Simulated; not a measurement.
# NbC: a relaxation

The task is a relaxation on NbC. The structure is shown as the input types it.

Program: an electronic-structure code. Level of theory: DFT, PBEsol, PAW with the program's default frozen-core files, scalar-relativistic; relaxation of cell and atoms. These are calculated values, not measurements.

### 1 Starting point

Symmetry: Fm-3m, No. 225, cubic system. The conventional cell has a = 4.469 Å, b = 4.469 Å, c = 4.469 Å, α = 90.00°, β = 90.00°, γ = 90.00°. Nb (site symmetry m-3m) has 6 C at 2.23 Å as nearest neighbours. C (site symmetry m-3m) is surrounded by 6 Nb at 2.23 Å.

Structure file:

```cif
data_structure
_symmetry_space_group_name_H-M 'P 1'
_symmetry_Int_Tables_number 1
_cell_length_a 3.1601
_cell_length_b 3.1601
_cell_length_c 3.1601
_cell_angle_alpha 60.000
_cell_angle_beta 60.000
_cell_angle_gamma 60.000
_cell_volume 22.32
loop_
_atom_site_label
_atom_site_type_symbol
_atom_site_fract_x
_atom_site_fract_y
_atom_site_fract_z
_atom_site_occupancy
Nb1 Nb 0.00000 0.00000 0.00000 1
C1 C 0.50000 0.50000 0.50000 1
```

### 2 The run

input.yaml

```yaml
crystal:
  lattice:
    - [0.0, 2.23455, 2.23455]
    - [2.23455, 0.0, 2.23455]
    - [2.23455, 2.23455, 0.0]
  atoms:
    - { symbol: Nb, position: [0.0, 0.0, 0.0] }
    - { symbol: C, position: [0.5, 0.5, 0.5] }
kpoints:
  mp_grid: { grid: [14, 14, 14] }
scf:
  occupations: { method: fermi_dirac, width: 0.08 }
  max_iter: 50
hamiltonian:
  xc: pbesol
  pseudopotentials: { kind: paw }
relax:
  f_tol: 0.002
  max_steps: 80
  cell: {}
  max_displacement: 5.0
output:
  forces: true
  stress: true
  write_density: true
  write_potential: true
  elf: true
  volumetric_format: npy
```

Run with:

```
$ dft run input.yaml --threads 1 --pin off --max-ram 3072MiB --backend cpu --events-out ev --progress --plain --runs-dir out
```

What happens when this is run?

This run ends as converged. Convergence says nothing about whether the input makes sense.

Look at the input: relax.max_displacement is 5.0. The risk: steps too long. It still converged here, which does not make the setting sound.

Run again and compare: delete relax.max_displacement (the default then holds).

Two timed runs behind this (inputs of 2 atoms) needed 10 s of wall time each, on one thread of Intel Xeon Platinum 8488C (Sapphire Rapids). For example: PBEsol relaxation, 10 s. The hosts were shared, and the program was a development build.
